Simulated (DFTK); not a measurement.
# SrO (Fm-3m) in DFTK: notebook

One crystal, SrO, is run at these levels: RPBE, r2SCAN; tasks: equation of state, band structure.

Everything below comes from runs of DFTK 0.8.2. Logs are shortened: lines on timing, memory, paths and dates and some standing lists are left out, and cuts for length are marked.

## (1) The crystal as given

Symmetry: Fm-3m, No. 225, cubic system. The conventional cell has a = 5.133 Å, b = 5.133 Å, c = 5.133 Å, α = 90.00°, β = 90.00°, γ = 90.00°. Sr (site symmetry m-3m) has 6 O at 2.57 Å as nearest neighbours. O (site symmetry m-3m) has 6 Sr at 2.57 Å as nearest neighbours.

## (2) Equation of state, RPBE

Contents of run.jl:

```julia
using DFTK
using PseudoPotentialData
using Unitful, UnitfulAtomic
using LinearAlgebra, Printf
include("save.jl")
disable_threading()

lines = readlines("SrO.cif")
tag(name) = parse(Float64, split(only(filter(startswith(name), lines)))[2])
a, b, c = tag.(["_cell_length_a", "_cell_length_b", "_cell_length_c"])
α, β, γ = deg2rad.(tag.(["_cell_angle_alpha", "_cell_angle_beta", "_cell_angle_gamma"]))
cx, cy  = cos(β), (cos(α) - cos(β) * cos(γ)) / sin(γ)
lattice = austrip(1u"Å") * [a b*cos(γ) c*cx; 0 b*sin(γ) c*cy; 0 0 c*sqrt(1 - cx^2 - cy^2)]
sites     = split.(lines[findlast(startswith("_atom_site_"), lines)+1:end])
symbols   = [Symbol(s[2]) for s in sites]
positions = [parse.(Float64, s[5:7]) for s in sites]
pseudopotentials = Dict(:O => "O.upf", :Sr => "Sr.upf")
elements = Dict(s => ElementPsp(s, pseudopotentials; rcut=10.0) for s in unique(symbols))
atoms    = [elements[s] for s in symbols]

build_model(lattice, positions; symmetries=true) =
    model_DFT(lattice, atoms, positions;
              functionals=[:gga_x_rpbe, :gga_c_pbe],
              temperature=austrip(0.05u"eV"),
              smearing=Smearing.FermiDirac(),
              symmetries)
Ecut  = 35.0  # hartree
kgrid = [6, 6, 6]
tol   = 1e-6
to_GPa = ustrip(uconvert(u"GPa", 1u"hartree/bohr^3"))

results["points"] = []
for scale in [0.94, 0.96, 0.98, 1.0, 1.02, 1.04, 1.06]
    println("\n=== scale = ", scale)
    model = build_model(cbrt(scale) * lattice, positions)
    basis = PlaneWaveBasis(model; Ecut, kgrid)
    t0 = time()
    scfres = self_consistent_field(basis;
                                   tol,
                                   nbandsalg=AdaptiveBands(model; n_bands_converge=13))
    seconds = time() - t0
    @printf "SCF: %d iterations, %.1f s\n" scfres.n_iter seconds
    forces = compute_forces_cart(scfres)
    stress = compute_stresses_cart(scfres)
    @printf "V = %.5f Å^3  F = %.8f Ha  max force = %.5f eV/Å  p = %.4f GPa\n" ustrip(auconvert(u"Å^3", model.unit_cell_volume)) scfres.energies.total ustrip(auconvert(u"eV/Å", maximum(norm, forces))) (-tr(stress) / 3 * to_GPa)
    push!(results["points"], save_scf!(scfres; forces, stress, d=Dict{String,Any}("seconds" => seconds, "n_matvec" => get(scfres, :n_matvec, 0))))
end

# third-order Birch-Murnaghan fit in x = V^(-2/3)
V = [0.94, 0.96, 0.98, 1.0, 1.02, 1.04, 1.06] * abs(det(lattice))
E = [p["total"] for p in results["points"]]
x = V .^ (-2 / 3)
c = [x .^ 0 x x .^ 2 x .^ 3] \ E
Δ = c[3]^2 - 3c[2] * c[4]
if Δ > 0
    x0 = (-c[3] + sqrt(Δ)) / 3c[4]
    B0 = 4 / 9 * x0^(7 / 2) * (2c[3] + 6c[4] * x0)
    @printf "V0 = %.4f Å^3  B0 = %.2f GPa\n" ustrip(auconvert(u"Å^3", x0^(-3 / 2))) B0 * to_GPa
end
```

Contents of SrO.cif:

```cif
data_SrO
_cell_length_a 3.62929627
_cell_length_b 3.62929627
_cell_length_c 3.62929627
_cell_angle_alpha 60.00000000
_cell_angle_beta 60.00000000
_cell_angle_gamma 60.00000000
_space_group_name_H-M_alt 'P1'
_space_group_name_Hall 'P 1'
_space_group_IT_number 1
loop_
_space_group_symop_operation_xyz
'x,y,z'
loop_
_atom_site_label
_atom_site_type_symbol
_atom_site_symmetry_multiplicity
_atom_site_Wyckoff_symbol
_atom_site_fract_x
_atom_site_fract_y
_atom_site_fract_z
_atom_site_occupancy
Sr1 Sr 1 a 0.5000000000 0.5000000000 0.5000000000 1
O1 O 1 a 0.0000000000 0.0000000000 0.0000000000 1
```

Potentials or basis: SG15 1.2 (PBE).

Run with:

```
$ julia --threads=1 run.jl  # save.jl only writes the numbers to a file and isn't shown; printed stress counts tension as positive; times include loading and compiling
```

The program printed:

```text
=== scale = 0.94
n     Energy            log10(ΔE)   log10(Δρ)   Diag   Δtime
---   ---------------   ---------   ---------   ----   ------
  1   -47.13830322110                   -0.58    4.7    2.48s
  2   -47.24000607012       -0.99       -0.89    2.4    1.55s
  3   -47.25777962907       -1.75       -1.25    2.6    1.93s
  4   -47.26066885154       -2.54       -2.01    2.0    1.92s
  5   -47.26071918733       -4.30       -2.29    2.1    1.04s
  6   -47.26071863430   +   -6.26       -2.45    1.4    1.61s
  7   -47.26073037234       -4.93       -3.63    1.0    913ms
  8   -47.26073051035       -6.86       -3.51    3.4    2.09s
  9   -47.26073060209       -7.04       -4.16    1.3    956ms
 10   -47.26073060753       -8.26       -4.39    2.2    1.81s
[... 69 further cycles ...]
  3   -47.26402158598       -1.79       -1.29    2.5    1.97s
  4   -47.26644091451       -2.62       -1.99    2.0    1.24s
  5   -47.26654244607       -3.99       -2.31    2.2    1.76s
  6   -47.26654865082       -5.21       -2.49    1.1    998ms
  7   -47.26655837640       -5.01       -3.54    1.4    1.63s
  8   -47.26655856003       -6.74       -3.82    3.1    1.41s
  9   -47.26655858736       -7.56       -4.16    1.4    1.65s
 10   -47.26655859316       -8.24       -4.79    2.0    1.12s
 11   -47.26655859325      -10.03       -5.72    2.3    1.86s
 12   -47.26655859325      -11.27       -6.01    3.5    1.32s
SCF: 12 iterations, 19.6 s
V = 35.83093 Å^3  F = -47.26655859 Ha  max force = 0.00000 eV/Å  p = -1.1677 GPa
V0 = 36.0824 Å^3  B0 = 79.84 GPa
```

It took 5.1 min on 1 thread of Intel Xeon Platinum 8488C (Sapphire Rapids), shared host; peak memory 1.5 GiB.

Results:

* Equilibrium volume: 18.04 Å³/atom (rough: see the caveat)
* Bulk modulus: 80 GPa (rough)

Energy against volume, from the lowest point:
| volume (Å³/atom) | energy (meV/atom) |
| --- | --- |
| 15.887 | 79.29 |
| 16.225 | 54.21 |
| 16.563 | 34.60 |
| 16.901 | 19.87 |
| 17.239 | 9.35 |
| 17.577 | 2.71 |
| 17.915 | 0.00 |

Caveat: the minimum lies near or beyond the end of the volumes run; the cutoff is short for these potentials, so energies and forces aren't converged, fitted volumes are rough and the log's stress (off by 3 to 10 GPa or more in trials) isn't used; the potentials were made for another functional, which shifts forces and pressure.

## (3) Band structure, r2SCAN

Contents of run.jl:

```julia
using DFTK
using PseudoPotentialData
using Unitful, UnitfulAtomic
using LinearAlgebra, Printf
include("save.jl")
disable_threading()

# lattice vectors are the columns
lattice = austrip(1u"Å") * [           0.0         2.5663         2.5663;
                   2.5663            0.0         2.5663;
                   2.5663         2.5663            0.0]
symbols   = [:Sr, :O]
positions = [[0.5, 0.5, 0.5],
             [0.0, 0.0, 0.0]]
pseudopotentials = Dict(:O => "O.upf", :Sr => "Sr.upf")
elements = Dict(s => ElementPsp(s, pseudopotentials; rcut=10.0) for s in unique(symbols))
atoms    = [elements[s] for s in symbols]

build_model(lattice, positions; symmetries=true) =
    model_DFT(lattice, atoms, positions;
              functionals=r2SCAN(),
              temperature=austrip(0.05u"eV"),
              smearing=Smearing.FermiDirac(),
              symmetries)
Ecut  = 45.0  # hartree
kgrid = [7, 7, 7]
tol   = 1e-6
to_GPa = ustrip(uconvert(u"GPa", 1u"hartree/bohr^3"))

model = build_model(lattice, positions)
basis = PlaneWaveBasis(model; Ecut, kgrid)
display(basis)
scfres = self_consistent_field(basis;
                               tol,
                               nbandsalg=AdaptiveBands(model; n_bands_converge=13),
                               solver=ScfAndersonSolver())
display(scfres.energies)
@printf "Fermi level: %.6f eV\n" ustrip(auconvert(u"eV", something(scfres.εF, NaN)))
forces = compute_forces_cart(scfres)
println("Forces (eV/Å)")
for (s, f) in zip(symbols, forces)
    @printf "%-3s %12.6f %12.6f %12.6f\n" s ustrip.(auconvert.(u"eV/Å", f))...
end
stress = compute_stresses_cart(scfres)
println("Stress (GPa)")
display(round.(stress * to_GPa; digits=4))
println("Levels at the first k-point (eV): ", round.(ustrip.(auconvert.(u"eV", scfres.eigenvalues[1][1:scfres.n_bands_converge])); digits=4))
save_scf!(scfres; forces, stress)

points = Dict("G" => [0.0, 0.0, 0.0], "K" => [0.375, 0.375, 0.75], "L" => [0.5, 0.5, 0.5], "U" => [0.625, 0.25, 0.625], "W" => [0.5, 0.25, 0.75], "X" => [0.5, 0.0, 0.5])
segments = [("G", "X", 7), ("X", "W", 4), ("W", "K", 3), ("K", "G", 7), ("G", "L", 6), ("L", "U", 4), ("U", "W", 3), ("W", "L", 5), ("L", "K", 4), ("U", "X", 3)]
kcoords = vcat([[points[a] + t * (points[b] - points[a]) for t in range(0, 1, n)] for (a, b, n) in segments]...)
bands = compute_bands(scfres, ExplicitKpoints(kcoords); n_bands=15, tol=1e-5)
for (k, ε) in zip(bands.basis.kpoints, bands.eigenvalues)
    @printf "%d %8.4f %8.4f %8.4f " k.spin k.coordinate...
    println(join([@sprintf("%9.4f", e) for e in ustrip.(auconvert.(u"eV", ε .- scfres.εF))]))
end
results["band_energies"] = rows(bands.eigenvalues); results["band_kpoints"] = rows(kcoords)
```

Potentials or basis: SG15 1.2 (PBE).

Run with:

```
$ julia --threads=1 run.jl  # save.jl only writes the numbers to a file and isn't shown; printed stress counts tension as positive; times include loading and compiling
```

The program printed:

```text
PlaneWaveBasis discretization:

    Ecut                 : 45.0 Ha
    fft_size             : (45, 45, 45), 91125 total points
    kgrid                : MonkhorstPack([7, 7, 7])
    num.   red. kpoints  : 343
    num. irred. kpoints  : 20

    Discretized Model(mgga_x_r2scan+mgga_c_r2scan, 3D):
        lattice (in Bohr)    : [0         , 4.8496    , 4.8496    ]
                               [4.8496    , 0         , 4.8496    ]
                               [4.8496    , 4.8496    , 0         ]
        unit cell volume     : 228.11 Bohr³

        atoms                : OSr
        atom potentials      : ElementPsp(:Sr, "Sr.upf")
                               ElementPsp(:O, "O.upf")

        num. electrons       : 16
        spin polarization    : none
        temperature          : 0.0018375 Ha
        smearing             : DFTK.Smearing.FermiDirac()

        terms                : Kinetic()
                               AtomicLocal()
                               AtomicNonlocal()
                               Ewald(nothing)
                               PspCorrection()
                               Hartree()
                               Xc(mgga_x_r2scan, mgga_c_r2scan)
                               Entropy()
n     Energy            log10(ΔE)   log10(Δρ)   log10(Δτ)   Diag   Δtime
---   ---------------   ---------   ---------   ---------   ----   ------
  1   -47.16644946806                   -0.62        0.69    4.5    12.5s
  2   -47.25362218460       -1.06       -0.91       -0.24    2.8    8.79s
  3   -47.27080880526       -1.76       -1.48       -0.49    3.0    10.3s
  4   -47.27119640783       -3.41       -1.83       -0.92    1.1    6.48s
  5   -47.27121492471       -4.73       -2.28       -2.03    1.0    6.43s
  6   -47.27121952442       -5.34       -3.11       -2.55    2.0    7.78s
  7   -47.27121984692       -6.49       -3.57       -2.62    2.5    7.50s
  8   -47.27121989596       -7.31       -4.25       -4.20    2.0    8.35s
  9   -47.27121989644       -9.32       -4.86       -3.80    2.3    7.68s
 10   -47.27121989661       -9.78       -5.56       -5.20    2.2    7.37s
 11   -47.27121989662      -11.04       -6.45       -5.30    2.5    9.12s
Energy breakdown (in Ha):
    Kinetic             20.1471029
    AtomicLocal         -32.1022261
    AtomicNonlocal      0.8375568
    Ewald               -38.8850906
    PspCorrection       2.0770770
    Hartree             8.6728133
    Xc                  -8.0184532
    Entropy             0.0000000

    total               -47.271219896615
Fermi level: 6.053670 eV
Forces (eV/Å)
Sr      0.000000    -0.000000     0.000000
O       0.000000     0.000000    -0.000000
Stress (GPa)
3×3 StaticArraysCore.SMatrix{3, 3, Float64, 9} with indices SOneTo(3)×SOneTo(3):
 -1.3577   0.0     -0.0
 -0.0     -1.3577   0.0
  0.0     -0.0     -1.3577
Levels at the first k-point (eV): [-29.4501, -12.133, -10.2253, -10.2253, -10.2253, 4.0943, 4.0943, 4.0943, 8.6576, 10.999, 10.999, 10.999, 13.379]
1   0.0000   0.0000   0.0000  -35.5038 -18.1867 -16.2790 -16.2790 -16.2790  -1.9594  -1.9594  -1.9594   2.6039   4.9454   4.9454   4.9454   7.3253   7.3253  11.2061
1   0.0833   0.0000   0.0833  -35.4916 -18.3288 -16.3043 -16.3043 -16.1370  -2.3565  -1.9924  -1.9924   3.0030   4.5832   5.2535   5.2535   7.4240   7.7205  11.8472
1   0.1667   0.0000   0.1667  -35.4584 -18.5775 -16.3732 -16.3732 -15.9377  -3.0054  -2.0562  -2.0562   3.7998   3.8086   6.1006   6.1006   7.7077   8.6421  13.4462
1   0.2500   0.0000   0.2500  -35.4134 -18.7158 -16.4664 -16.4664 -15.9851  -3.2791  -2.0930  -2.0930   3.0172   4.6743   7.2962   7.2962   8.1349   9.3957  15.5579
1   0.3333   0.0000   0.3333  -35.3689 -18.6537 -16.5588 -16.5588 -16.3589  -3.0494  -2.0833  -2.0833   2.3893   5.5724   8.5771   8.5771   8.6223   9.4835  15.7837
1   0.4167   0.0000   0.4167  -35.3365 -18.3993 -16.9067 -16.6257 -16.6257  -2.5932  -2.0513  -2.0513   1.9948   6.3364   9.0315   9.2234   9.5996   9.5996  13.7237
[... 38 lines left out ...]
1   0.5625   0.1250   0.5625  -35.3245 -18.3665 -17.2048 -16.6217 -16.4639  -2.3751  -2.3084  -2.1805   2.2907   6.9545   7.9520   9.4584   9.7322  11.3209  12.5017
1   0.5000   0.0000   0.5000  -35.3248 -18.1768 -17.2476 -16.6501 -16.6501  -2.3616  -2.0348  -2.0348   1.8609   6.6344   9.1453   9.1959   9.9972   9.9972  12.8671
```

Run time: 3.9 min. Hardware: 1 thread of Intel Xeon Platinum 8488C (Sapphire Rapids), shared host; peak memory 1.7 GiB.

What came out:

```yaml
Free_energy: -1286.3154 eV
Pressure: 1.4 GPa
Band_gap_on_the_k_mesh: 3.92 eV, indirect (least direct gap 4.01 eV)
Band_gap_along_the_path: 3.82 eV, indirect (least direct gap 3.90 eV)
```

Levels at the corners of the path, in eV from the valence-band top:
| point | band 4 | band 5 | band 6 | band 7 | band 8 | band 9 | band 10 | band 11 | band 12 | band 13 |
| --- | --- | --- | --- | --- | --- | --- | --- | --- | --- | --- |
| Γ | -14.32 | -14.32 | 0.00 | 0.00 | 0.00 | 4.56 | 6.90 | 6.90 | 6.90 | 9.28 |
| X | -14.69 | -14.69 | -0.40 | -0.08 | -0.08 | 3.82 | 8.59 | 11.10 | 11.16 | 11.96 |
| W | -15.00 | -13.94 | -1.11 | -0.41 | -0.41 | 6.64 | 6.64 | 9.45 | 11.97 | 12.36 |
| K | -14.59 | -14.15 | -0.92 | -0.56 | -0.44 | 5.36 | 8.59 | 9.56 | 10.98 | 12.00 |
| Γ | -14.32 | -14.32 | 0.00 | 0.00 | 0.00 | 4.56 | 6.90 | 6.90 | 6.90 | 9.28 |
| L | -14.40 | -13.45 | -2.13 | -1.11 | -1.11 | 7.20 | 9.05 | 9.66 | 9.66 | 12.94 |
| U | -14.59 | -14.15 | -0.92 | -0.56 | -0.44 | 5.36 | 8.59 | 9.56 | 10.98 | 12.00 |
| W | -15.00 | -13.94 | -1.11 | -0.41 | -0.41 | 6.64 | 6.64 | 9.45 | 11.97 | 12.36 |
| L | -14.40 | -13.45 | -2.13 | -1.11 | -1.11 | 7.20 | 9.05 | 9.66 | 9.66 | 12.94 |
| K | -14.59 | -14.15 | -0.92 | -0.56 | -0.44 | 5.36 | 8.59 | 9.56 | 10.98 | 12.00 |
| U | -14.59 | -14.15 | -0.92 | -0.56 | -0.44 | 5.36 | 8.59 | 9.56 | 10.98 | 12.00 |
| X | -14.69 | -14.69 | -0.40 | -0.08 | -0.08 | 3.82 | 8.59 | 11.10 | 11.16 | 11.96 |

Caveat: the potentials were made for another functional, which shifts forces and pressure; the mesh misses the band edges, which the band path finds closer together.

## (4) For comparison

An earlier run on the cell as given: functional PBE; potentials or basis dojo.nc.sr.pbe.v0_4_1.standard.upf (PBE); cutoff 1143 eV; k mesh 9 × 9 × 9; occupations fermi-dirac, width 0.05 eV; no spin polarisation.

* Pressure: 3.1 GPa
* Band gap on the k mesh: 3.38 eV, indirect (least direct gap 3.46 eV)

## (5) The runs side by side

```csv
task,level,potentials or basis,k mesh,cutoff (eV),SCF solver,gap on the mesh (eV),pressure (GPa)
equation of state,RPBE,SG15 1.2 (PBE),6 × 6 × 6,952,-,-,-
band structure,r2SCAN,SG15 1.2 (PBE),7 × 7 × 7,1225,ScfAndersonSolver,3.92,1.4
single point,PBE,dojo.nc.sr.pbe.v0_4_1.standard.upf (PBE),9 × 9 × 9,1143,-,3.38,3.1
```

Alike in all rows: no spin polarisation; cell as given; smearing fermi-dirac 0.05 eV.

Caveats: the potentials were made for another functional, which shifts forces and pressure (some runs); the minimum lies near or beyond the end of the volumes run (some runs); the mesh misses the band edges, which the band path finds closer together (some runs); an odd mesh through Γ misses points on the zone boundary, where band edges often lie (some runs).

Total energies depend on the potentials used, so only differences within one code and one set of settings carry meaning.
